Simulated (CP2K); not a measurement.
# TlBr (Pm-3m) in CP2K: notebook

One crystal, TlBr, is run at these levels: PBEsol, LDA, r2SCAN, TB-mBJ; tasks: band structure.

Program: CP2K 2026.2. These are calculated values, not measurements. Logs are shortened: lines on timing, memory, paths and dates and some standing lists are left out, and cuts for length are marked.

### 1 The structure

The structure is cubic, space group Pm-3m (No. 221). The conventional cell has a = 3.980 Å, b = 3.980 Å, c = 3.980 Å, α = 90.00°, β = 90.00°, γ = 90.00°. Tl (site symmetry m-3m) has 8 Br at 3.45 Å as nearest neighbours. Around Br (site symmetry m-3m) lie 8 Tl at 3.45 Å.

### 2 Band structure, PBEsol

tlbr_bands.inp

```
&GLOBAL
  PROJECT tlbr_bands
  RUN_TYPE ENERGY_FORCE
  PRINT_LEVEL LOW
&END GLOBAL
&FORCE_EVAL
  METHOD QS
  STRESS_TENSOR ANALYTICAL
  &DFT
    BASIS_SET_FILE_NAME BASIS_MOLOPT_UZH
    POTENTIAL_FILE_NAME POTENTIAL_UZH
    &MGRID
      CUTOFF 450
      REL_CUTOFF 60
      NGRIDS 5
    &END MGRID
    &QS
      METHOD GPW
      EPS_DEFAULT 1.0E-9
    &END QS
    &KPOINTS
      SCHEME MONKHORST-PACK 7 7 7
      GAMMA_CENTERED T
      SYMMETRY T
      SYMMETRY_BACKEND SPGLIB
    &END KPOINTS
    &SCF
      SCF_GUESS ATOMIC
      EPS_SCF 1.0E-6
      MAX_SCF 100
      ADDED_MOS 10
      CHOLESKY OFF
      EPS_EIGVAL 1.0E-7
      &DIAGONALIZATION ON
        ALGORITHM STANDARD
      &END DIAGONALIZATION
      &MIXING ON
        METHOD BROYDEN_MIXING
        ALPHA 0.4
        BETA 1.5
        NBUFFER 8
      &END MIXING
      &SMEAR ON
        METHOD FERMI_DIRAC
        ELECTRONIC_TEMPERATURE [K] 1160.452
      &END SMEAR
    &END SCF
    &XC
      &XC_FUNCTIONAL
        &GGA_X_PBE_SOL
        &END GGA_X_PBE_SOL
        &GGA_C_PBE_SOL
        &END GGA_C_PBE_SOL
      &END XC_FUNCTIONAL
    &END XC
    &PRINT
      &KPOINTS ON
      &END KPOINTS
      &MULLIKEN ON
      &END MULLIKEN
      &MO ON
        ENERGIES T
        OCCUPATION_NUMBERS T
        &EACH
          QS_SCF 0
        &END EACH
        ADD_LAST NUMERIC
      &END MO
      &LOWDIN ON
      &END LOWDIN
      &HIRSHFELD ON
        SHAPE_FUNCTION DENSITY
      &END HIRSHFELD
      &BAND_STRUCTURE
        FILE_NAME bands.bs
        ADDED_MOS 6
        &KPOINT_SET
          UNITS B_VECTOR
          NPOINTS 6
          SPECIAL_POINT GAMMA 0.00000000 0.00000000 0.00000000
          SPECIAL_POINT X 0.00000000 0.50000000 0.00000000
          SPECIAL_POINT M 0.50000000 0.50000000 0.00000000
          SPECIAL_POINT GAMMA 0.00000000 0.00000000 0.00000000
          SPECIAL_POINT R 0.50000000 0.50000000 0.50000000
          SPECIAL_POINT X 0.00000000 0.50000000 0.00000000
        &END KPOINT_SET
        &KPOINT_SET
          UNITS B_VECTOR
          NPOINTS 6
          SPECIAL_POINT M 0.50000000 0.50000000 0.00000000
          SPECIAL_POINT R 0.50000000 0.50000000 0.50000000
        &END KPOINT_SET
      &END BAND_STRUCTURE
    &END PRINT
  &END DFT
  &SUBSYS
    &CELL
      ABC 3.9800000000 3.9800000000 3.9800000000
      ALPHA_BETA_GAMMA 90.0000000000 90.0000000000 90.0000000000
      PERIODIC XYZ
    &END CELL
    &COORD
      Tl  0.0000000000 0.0000000000 0.0000000000
      Br  1.9900000000 1.9900000000 1.9900000000
    &END COORD
    &KIND Tl
      BASIS_SET TZVP-MOLOPT-PBE-GTH-q13
      POTENTIAL GTH-PBE-q13
    &END KIND
    &KIND Br
      BASIS_SET TZVP-MOLOPT-PBE-GTH-q7
      POTENTIAL GTH-PBE-q7
    &END KIND
    &PRINT
      &ATOMIC_COORDINATES ON
      &END ATOMIC_COORDINATES
      &CELL ON
      &END CELL
    &END PRINT
  &END SUBSYS
  &PRINT
    &FORCES ON
    &END FORCES
    &STRESS_TENSOR ON
    &END STRESS_TENSOR
  &END PRINT
&END FORCE_EVAL
```

Potentials or basis: POTENTIAL_UZH Tl GTH-PBE-q13, Br GTH-PBE-q7; TZVP-MOLOPT-PBE-GTH basis.

The run is started by

```console
> OMP_NUM_THREADS=1 cp2k.psmp -i tlbr_bands.inp -o tlbr_bands.out
```

tlbr_bands.out:

```text

 CP2K| version string:                                       CP2K version 2026.2
 CP2K| Input file name                                            tlbr_bands.inp

 GLOBAL| Force Environment number                                              1
 GLOBAL| Basis set file name                                    BASIS_MOLOPT_UZH
 GLOBAL| Potential file name                                       POTENTIAL_UZH
 GLOBAL| MM Potential file name                                     MM_POTENTIAL
 GLOBAL| Coordinate file name                                      __STD_INPUT__
 GLOBAL| Method name                                                        CP2K
 GLOBAL| Project name                                                 tlbr_bands
 GLOBAL| Run type                                                   ENERGY_FORCE
 GLOBAL| FFT library                                                       FFTW3
[... 6 lines left out ...]
 GLOBAL| Total number of message passing processes                             1
 GLOBAL| Number of threads for this process                                    1
 GLOBAL| CPU model name                                 Intel(R) Xeon(R) 6975P-C

 CELL| Volume [angstrom^3]:                                            63.044792
 CELL| Vector a [angstrom]:       3.980     0.000     0.000   |a| =     3.980000
 CELL| Vector b [angstrom]:       0.000     3.980     0.000   |b| =     3.980000
 CELL| Vector c [angstrom]:       0.000     0.000     3.980   |c| =     3.980000
 CELL| Angle (b,c), alpha [degree]:                                    90.000000
 CELL| Angle (a,c), beta  [degree]:                                    90.000000
 CELL| Angle (a,b), gamma [degree]:                                    90.000000
 CELL| Numerically orthorhombic:                                             YES
 CELL| Periodicity                                                           XYZ

 CELL_REF| Volume [angstrom^3]:                                        63.044792
 CELL_REF| Vector a [angstrom     3.980     0.000     0.000   |a| =     3.980000
 CELL_REF| Vector b [angstrom     0.000     3.980     0.000   |b| =     3.980000
 CELL_REF| Vector c [angstrom     0.000     0.000     3.980   |c| =     3.980000
 CELL_REF| Angle (b,c), alpha [degree]:                                90.000000
 CELL_REF| Angle (a,c), beta  [degree]:                                90.000000
 CELL_REF| Angle (a,b), gamma [degree]:                                90.000000
 CELL_REF| Numerically orthorhombic:                                         YES
 CELL_REF| Periodicity                                                       XYZ

[... 8 lines left out ...]
 TOTAL NUMBERS AND MAXIMUM NUMBERS

  Total number of            - Atomic kinds:                                   2
                             - Atoms:                                          2
                             - Shell sets:                                     2
                             - Shells:                                        17
                             - Primitive Cartesian functions:                 10
                             - Cartesian basis functions:                     58
                             - Spherical basis functions:                     51

  Maximum angular momentum of- Orbital basis functions:                        3
                             - Local part of the GTH pseudopotential:          0
                             - Non-local part of the GTH pseudopotential:      4

 MODULE QUICKSTEP: ATOMIC COORDINATES IN ANGSTROM

   Atom Kind Element         X             Y             Z       Z(eff)     Mass
      1    1 Tl   81      0.000000      0.000000      0.000000  13.0000 204.3833
      2    2 Br   35      1.990000      1.990000      1.990000   7.0000  79.9040

 SCF PARAMETERS         Density guess:                                    ATOMIC
                        --------------------------------------------------------
                        max_scf:                                             100
[... 7 lines left out ...]
                        --------------------------------------------------------
                        level_shift [a.u.]:                             0.000000
                        added MOs                                        10    0
                        --------------------------------------------------------
                        Mixing method:                            BROYDEN_MIXING
                                                charge density mixing in g-space
                        --------------------------------------------------------
                        Smear method:                                FERMI_DIRAC
                        Electronic temperature [K]:                       1160.5
                        Electronic temperature [a.u.]:                  3.67E-03
                        Accuracy threshold:                             1.00E-10
                        --------------------------------------------------------
                        No outer SCF

 *******************************************************************************
[... 46 lines left out ...]
  ------------------------------------------------------------------------------
     1 NoMix/Diag. 0.40E+00    0.9     0.35643250       -63.2493637512 -6.32E+01
     2 Broy./Diag. 0.40E+00    0.8     0.01688262       -63.1795523203  6.98E-02
     3 Broy./Diag. 0.40E+00    0.8     0.07116199       -63.2720017784 -9.24E-02
     4 Broy./Diag. 0.40E+00    0.9     0.02725633       -63.3375657218 -6.56E-02
     5 Broy./Diag. 0.40E+00    0.8     0.01670540       -63.2728245376  6.47E-02
     6 Broy./Diag. 0.40E+00    0.8     0.00173895       -63.2741670593 -1.34E-03
     7 Broy./Diag. 0.40E+00    0.8     0.00171933       -63.2693885773  4.78E-03
     8 Broy./Diag. 0.40E+00    0.8     0.00026009       -63.2716451490 -2.26E-03
     9 Broy./Diag. 0.40E+00    0.8     0.00014910       -63.2710882201  5.57E-04
    10 Broy./Diag. 0.40E+00    0.8     0.00004975       -63.2712644507 -1.76E-04
    11 Broy./Diag. 0.40E+00    0.9     0.00002027       -63.2712039082  6.05E-05
    12 Broy./Diag. 0.40E+00    0.9     0.00002026       -63.2711743066  2.96E-05
    13 Broy./Diag. 0.40E+00    0.8     0.00000149       -63.2711569648  1.73E-05
    14 Broy./Diag. 0.40E+00    0.8     0.00000107       -63.2711569907 -2.59E-08
    15 Broy./Diag. 0.40E+00    0.8     0.00000004       -63.2711564810  5.10E-07

  *** SCF run converged in    15 steps ***

  Electronic density on regular grids:        -20.0000000098       -0.0000000098
  Core density on regular grids:               19.9999999765       -0.0000000235
  Total charge density on r-space grids:       -0.0000000333
  Total charge density g-space grids:          -0.0000000333

  Overlap energy of the core charge distribution:               0.00000000000000
  Self energy of the core charge distribution:               -114.30173387331617
  Core Hamiltonian energy:                                     31.59937571159325
  Hartree energy:                                              28.53453074327510
  Exchange-correlation energy:                                 -9.10332887256636
  Electronic entropic energy:                                  -0.00000019003229
  Fermi energy:                                                 0.14567812822020

  Total energy:                                               -63.27115648104648
  Total energy (extrapolated to T->0):                        -63.27115638603033

 MO| EIGENVALUES AND OCCUPATION NUMBERS FOR K POINT 1
 MO|
 MO|  Index      Eigenvalue [a.u.]        Eigenvalue [eV]             Occupation
 MO|      1              -0.374740             -10.197181               2.000000
 MO|      2              -0.253449              -6.896706               2.000000
 MO|      3              -0.253449              -6.896706               2.000000
 MO|      4              -0.252649              -6.874929               2.000000
 MO|      5              -0.246588              -6.709994               2.000000
 MO|      6              -0.246588              -6.709994               2.000000
[... 350 lines left out ...]
 MO|     19               0.660776              17.980622               0.000000
 MO|     20               0.762741              20.755225               0.000000
 MO| Sum:                                                              19.999989
 MO| E(Fermi):            0.145678 a.u.          3.964103 eV

 [... the levels of further k-points ...]

 !-----------------------------------------------------------------------------!
                     Mulliken Population Analysis

 #  Atom  Element  Kind  Atomic population                           Net charge
       1     Tl       1         12.637197                              0.362803
       2     Br       2          7.362803                             -0.362803
 # Total charge                             20.000000                  0.000000

 !-----------------------------------------------------------------------------!

 !-----------------------------------------------------------------------------!
                           Hirshfeld Charges

  #Atom  Element  Kind  Ref Charge     Population                    Net charge
      1       Tl     1      13.000         12.783                         0.217
      2       Br     2       7.000          7.217                        -0.217

  Total Charge                                                            0.000
 !-----------------------------------------------------------------------------!

 LOWDIN POPULATION ANALYSIS

 #  Atom  Element  Kind  Atomic population                           Net charge
       1     Tl       1         14.057071                             -1.057071
       2     Br       2          5.942929                              1.057071
 # Total charge                             20.000000                  0.000000

 KPOINTS| Band Structure Calculation
 KPOINTS| Number of k-point sets                                               2
 KPOINTS| Number of added MOs/bands                                            6
 KPOINTS| Number of k-points in set    1                                      31
 KPOINTS| In units of b-vector [2pi/Bohr]
 KPOINTS| Special point     1       GAMMA     0.000000     0.000000     0.000000
 KPOINTS| Special point     2           X     0.000000     0.500000     0.000000
 KPOINTS| Special point     3           M     0.500000     0.500000     0.000000
 KPOINTS| Special point     4       GAMMA     0.000000     0.000000     0.000000
 KPOINTS| Special point     5           R     0.500000     0.500000     0.500000
 KPOINTS| Special point     6           X     0.000000     0.500000     0.000000
 KPOINTS| Number of k-points in set    2                                       7
 KPOINTS| In units of b-vector [2pi/Bohr]
 KPOINTS| Special point     1           M     0.500000     0.500000     0.000000
 KPOINTS| Special point     2           R     0.500000     0.500000     0.500000

 ENERGY| Total FORCE_EVAL ( QS ) energy [hartree]            -63.271155990630653

 FORCES| Atomic forces [hartree/bohr]
 FORCES|   Atom     x               y               z               |f|
 FORCES|      1 -2.54574964E-08 -2.54570586E-08 -2.54558245E-08   4.40924592E-08
 FORCES|      2 -1.02188644E-10 -1.02634300E-10 -1.03866798E-10   1.78226346E-10
 FORCES| Sum    -2.55596850E-08 -2.55596929E-08 -2.55596913E-08
 FORCES| Total atomic force                                       4.42706813E-08

 STRESS| Analytical stress tensor [bar]
 STRESS|                        x                   y                   z
 STRESS|      x       -9.12210950673E+03  -8.55719039989E-03  -8.55580003924E-03
 STRESS|      y       -8.55719039989E-03  -9.12210950673E+03  -8.55524766564E-03
 STRESS|      z       -8.55580003924E-03  -8.55524766564E-03  -9.12210950665E+03
 STRESS| 1/3 Trace                                            -9.12210950670E+03
 STRESS| Determinant                                          -7.59077020622E+11

 STRESS| Eigenvectors and eigenvalues of the analytical stress tensor [bar]
 STRESS|                        1                   2                   3
 STRESS| Eigenvalues  -9.12212661886E+03  -9.12210095171E+03  -9.12210094954E+03
 STRESS|      x           0.577381987469     -0.408203431621      0.707106780450
 STRESS|      y           0.577344720387     -0.408256138818     -0.707106780450
 STRESS|      z           0.577324098221      0.816515084692     -0.000045644737
```

Run time: 17 s. Hardware: 1 thread of Intel Xeon 6975P-C (Granite Rapids), shared host; peak memory 0.35 GiB.

Results:

```
Free energy             : -1721.6957 eV
Pressure                : -0.9 GPa
Band gap along the path : 1.63 eV, direct
Mulliken charges        : Tl +0.36; Br -0.36 e
Hirshfeld charges       : Tl +0.22; Br -0.22 e
```

Levels at the corners of the path, in eV from the valence-band top:
| point | band 8 | band 9 | band 10 | band 11 | band 12 | band 13 |
| --- | --- | --- | --- | --- | --- | --- |
| Γ | -1.34 | -1.34 | -1.34 | 7.07 | 7.07 | 7.10 |
| X | -0.82 | -0.82 | 0.00 | 1.63 | 5.68 | 5.68 |
| M | -3.03 | -3.03 | -0.73 | 4.75 | 4.75 | 7.26 |
| Γ | -1.34 | -1.34 | -1.34 | 7.07 | 7.07 | 7.10 |
| R | -1.97 | -1.97 | -1.97 | 1.94 | 1.94 | 1.94 |
| X | -0.82 | -0.82 | 0.00 | 1.63 | 5.68 | 5.68 |
| M | -3.03 | -3.03 | -0.73 | 4.75 | 4.75 | 7.26 |
| R | -1.97 | -1.97 | -1.97 | 1.94 | 1.94 | 1.94 |

Caveat: Mulliken charges move with the basis; the potentials were made for another functional, which shifts forces and pressure; spin-orbit coupling is left out, which moves the levels of the heavy elements; the basis of atomic orbitals isn't converged, which shifts pressures, moduli and gaps.

### 3 Band structure, LDA

Edit tlbr_bands.inp of step 2 so:

```diff
@@ -10,3 +10,3 @@
     BASIS_SET_FILE_NAME BASIS_MOLOPT_UZH
-    POTENTIAL_FILE_NAME POTENTIAL_UZH
+    POTENTIAL_FILE_NAME GTH_POTENTIALS
     &MGRID
@@ -44,3 +44,3 @@
         METHOD FERMI_DIRAC
-        ELECTRONIC_TEMPERATURE [K] 1160.452
+        ELECTRONIC_TEMPERATURE 300.56
       &END SMEAR
@@ -49,6 +49,6 @@
       &XC_FUNCTIONAL
-        &GGA_X_PBE_SOL
-        &END GGA_X_PBE_SOL
-        &GGA_C_PBE_SOL
-        &END GGA_C_PBE_SOL
+        &LDA_X
+        &END LDA_X
+        &LDA_C_PW
+        &END LDA_C_PW
       &END XC_FUNCTIONAL
@@ -68,10 +68,5 @@
       &END MO
-      &LOWDIN ON
-      &END LOWDIN
-      &HIRSHFELD ON
-        SHAPE_FUNCTION DENSITY
-      &END HIRSHFELD
       &BAND_STRUCTURE
         FILE_NAME bands.bs
-        ADDED_MOS 6
+        ADDED_MOS 4
         &KPOINT_SET
@@ -97,4 +92,5 @@
     &CELL
-      ABC 3.9800000000 3.9800000000 3.9800000000
-      ALPHA_BETA_GAMMA 90.0000000000 90.0000000000 90.0000000000
+      A 3.9800000000 0.0000000000 0.0000000000
+      B 0.0000000000 3.9800000000 0.0000000000
+      C 0.0000000000 0.0000000000 3.9800000000
       PERIODIC XYZ
@@ -102,4 +98,5 @@
     &COORD
+      SCALED
       Tl  0.0000000000 0.0000000000 0.0000000000
-      Br  1.9900000000 1.9900000000 1.9900000000
+      Br  0.5000000000 0.5000000000 0.5000000000
     &END COORD
@@ -107,3 +104,3 @@
       BASIS_SET TZVP-MOLOPT-PBE-GTH-q13
-      POTENTIAL GTH-PBE-q13
+      POTENTIAL GTH-PADE-q13
     &END KIND
@@ -111,3 +108,3 @@
       BASIS_SET TZVP-MOLOPT-PBE-GTH-q7
-      POTENTIAL GTH-PBE-q7
+      POTENTIAL GTH-PADE-q7
     &END KIND
@@ -118,2 +115,4 @@
       &END CELL
+      &SYMMETRY ON
+      &END SYMMETRY
     &END PRINT
```

Potentials or basis: GTH_POTENTIALS Tl GTH-PADE-q13, Br GTH-PADE-q7; TZVP-MOLOPT-PBE-GTH basis.

The run is started by

```console
> OMP_NUM_THREADS=1 cp2k.psmp -i tlbr_bands.inp -o tlbr_bands.out
```

It took 15 s on 1 thread of Intel Xeon 6975P-C (Granite Rapids), shared host; peak memory 0.34 GiB.

The run converged. Its results:

* Free energy: -1728.6051 eV
* Pressure: -2.6 GPa
* Band gap along the path: 1.63 eV, direct
* Mulliken charges: Tl +0.26; Br -0.26 e

Levels at the corners of the path, in eV from the valence-band top:
```csv
point,band 7,band 8,band 9,band 10,band 11,band 12,band 13,band 14
Γ,-4.80,-1.29,-1.29,-1.29,7.05,7.05,7.05,7.16
X,-5.64,-0.76,-0.76,0.00,1.63,5.66,5.66,10.48
M,-3.87,-2.97,-2.97,-0.68,4.73,4.73,7.20,7.70
Γ,-4.80,-1.29,-1.29,-1.29,7.05,7.05,7.05,7.16
R,-2.86,-1.90,-1.90,-1.90,1.95,1.95,1.95,12.84
X,-5.64,-0.76,-0.76,0.00,1.63,5.66,5.66,10.48
M,-3.87,-2.97,-2.97,-0.68,4.73,4.73,7.20,7.70
R,-2.86,-1.90,-1.90,-1.90,1.95,1.95,1.95,12.84
```

Caveat: Mulliken charges move with the basis; spin-orbit coupling is left out, which moves the levels of the heavy elements; the basis of atomic orbitals isn't converged, which shifts pressures, moduli and gaps.

[end of part 1 of 2]
